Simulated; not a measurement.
## ScS under changes of volume

One of the cells (17.233 Å³/atom); the others are scaled copies at fixed shape and fractional positions:

```
Sc S
1.0
     0.00000    2.58300    2.58300
     2.58300    0.00000    2.58300
     2.58300    2.58300    0.00000
Sc S
1 1
Direct
  0.50000 0.50000 0.50000
  0.00000 0.00000 0.00000
```

- Program: an electronic-structure code
- Functional: PBE
- Potentials or basis: PseudoDojo standard (PBE files)
- Cutoff: 1061 eV (not typed: the program's choice for these potentials)
- k mesh: 9 × 9 × 9
- Occupations: fermi-dirac, width 0.05 eV
- Spin: no spin polarisation

```csv
volume (Å³/atom),energy over the lowest point (meV/atom),pressure (GPa)
16.199,48.17,11.0
16.544,27.77,8.1
16.889,13.31,5.5
17.233,4.23,3.1
17.578,0.00,0.9
17.923,?,?
18.267,4.23,-2.7
```

Task: What does the run at 17.923 Å³/atom give?

Result: Energy over the lowest point 0.14 meV/atom; pressure -1.0 GPa.

Worked out: A Birch-Murnaghan fit of order 3 (a polynomial in V^(-2/3)) to the other rows has its minimum at 17.74 Å³/atom with B0 = V·E''(V) = 100 GPa and B' = 4.2. It gives 0.14 meV/atom at 17.923 Å³/atom, against the run's 0.14, and -dE/dV = -1.0 GPa, against -1.0.

Energies are extrapolated to zero smearing.

Run times: 7 timed runs behind this (PBE single point; inputs of 2 atoms) took 1.6 to 2.2 s of wall time each (median 1.9 s), on 2 threads of Arm Neoverse V2. Launch command: `dft run input.yaml --threads 2 --pin off --max-ram 5120MiB --backend cpu --events-out ev --progress --plain --runs-dir out`. The hosts were shared, and the program was a development build.
